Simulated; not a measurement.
Optical constants of TiCo₂

Level of theory: DFT PBE, scalar-relativistic, plane waves, PAW. Plane waves to 420 eV; Γ-centred k mesh 10×10×10; Gaussian smearing of 0.20 eV. Collinear spin, site moments -0.2, -0.2, 0.6, 0.6, 0.6, 0.6 μB.

Equilibrium structure at this level:
```xyz
6
Lattice="0.0000 3.3275 3.3275 3.3275 0.0000 3.3275 3.3275 3.3275 0.0000" Properties=species:S:1:pos:R:3 pbc="T T T"
Ti    3.3275    3.3275    3.3275
Ti    4.9913    4.9913    4.9913
Co    0.8319    0.8319    0.8319
Co    0.8319    2.4956    2.4956
Co    2.4956    2.4956    0.8319
Co    2.4956    0.8319    2.4956
```

In a metal these results depend on the k mesh and the smearing.

Independent-particle response (no local fields, no excitons) on a 16×16×16 mesh, broadened by 0.1 eV; the Drude term is undamped and its weight carries the smearing above, which sets much of it in a semimetal. The run couldn't bound its error over part or most of this range, so small peaks and near ties are unsure. Light polarised along x. ε₁ lacks the small share of bands above those solved.

Problem. Tabulate n, κ, the reflectivity and the absorption coefficient against photon energy.

Solution.
| E (eV) | n | κ | R | α (10⁵ cm⁻¹) |
| --- | --- | --- | --- | --- |
| 0.1 | 4.08 | 29.99 | 0.98 | 3.04 |
| 0.5 | 6.47 | 6.61 | 0.74 | 3.35 |
| 0.9 | 6.75 | 6.15 | 0.72 | 5.61 |
| 1.3 | 4.68 | 6.96 | 0.77 | 9.17 |
| 1.7 | 2.92 | 5.38 | 0.74 | 9.28 |
| 2.1 | 2.78 | 3.89 | 0.62 | 8.29 |
| 2.5 | 3.25 | 3.85 | 0.60 | 9.75 |
| 2.9 | 2.70 | 3.94 | 0.63 | 11.59 |
| 3.3 | 2.04 | 3.68 | 0.64 | 12.32 |
| 3.7 | 1.94 | 3.46 | 0.62 | 12.96 |
| 4.1 | 1.91 | 3.26 | 0.60 | 13.55 |
| 4.5 | 1.61 | 3.21 | 0.62 | 14.64 |
| 4.9 | 1.36 | 2.94 | 0.62 | 14.62 |
| 5.3 | 1.21 | 2.83 | 0.62 | 15.18 |
| 5.7 | 0.88 | 2.74 | 0.68 | 15.84 |
| 6.1 | 0.75 | 2.30 | 0.64 | 14.23 |
| 6.5 | 0.73 | 2.20 | 0.63 | 14.47 |
| 6.9 | 0.71 | 1.97 | 0.58 | 13.80 |
| 7.3 | 0.74 | 1.88 | 0.55 | 13.92 |
| 7.7 | 0.60 | 1.86 | 0.60 | 14.55 |
| 8.1 | 0.45 | 1.65 | 0.63 | 13.56 |
| 8.5 | 0.42 | 1.33 | 0.56 | 11.49 |
| 8.9 | 0.58 | 1.15 | 0.39 | 10.37 |
| 9.3 | 0.73 | 1.07 | 0.29 | 10.04 |
| 9.7 | 0.83 | 1.01 | 0.24 | 9.98 |
| 10.1 | 0.92 | 1.02 | 0.22 | 10.46 |
| 10.5 | 0.98 | 1.07 | 0.22 | 11.34 |
| 10.9 | 0.97 | 1.10 | 0.24 | 12.16 |
| 11.3 | 0.99 | 1.16 | 0.25 | 13.27 |
| 11.7 | 0.91 | 1.15 | 0.27 | 13.67 |

Problem. Where is the highest local maximum of ε₂ between 0.3 and 12 eV?

Solution. At 0.8 eV, where ε₂ = 86.1.

Cost: 1 run of about 7.6 core-minutes, on Intel Xeon 6975P-C (Granite Rapids) (shared hosts).